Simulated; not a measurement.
**TiAl3: the effect of functional**

TiAl3:

```xyz
4
Lattice="2.8397 0.0000 0.0000 0.0000 4.6813 0.0000 0.0000 0.0000 4.9007" Properties=species:S:1:pos:R:3 pbc="T T T"
Ti    0.0000    2.3406    0.8131
Al    0.0000    0.0000    4.0965
Al    1.4198    0.0000    1.6217
Al    1.4198    2.3406    3.2701
```

The cell comes from a database or a generator and needn't be the stable form of this composition.

Alike in all runs:

* Program: an electronic-structure code
* Task: band structure
* Potentials or basis: all-electron LAPW, scalar-relativistic
* Cutoff: 212 eV (chosen from the basis error)
* Basis error allowed: 0.002 eV/atom
* k mesh: 9 × 6 × 6
* Occupations: fermi-dirac, width 0.05 eV
* Spin: no spin polarisation

```tsv
functional	pressure (GPa)	largest force (eV/Å)
PBEsol	-2.4	0.05
LDA	-5.1	0.09
r2SCAN	?	?
```

Problem. What does the run with functional r2SCAN give?

Solution. Pressure -2.1 GPa; largest force 0.04 eV/Å.

Wall-clock times with 4 atoms in the input: PBEsol band structure, 29 s; LDA band structure, 30 s; r2SCAN band structure, 38 s. They ran on 2 threads of AMD EPYC 7R43 (Zen 3). Each time covers all that its run computed. The hosts were shared, and the program was a development build.
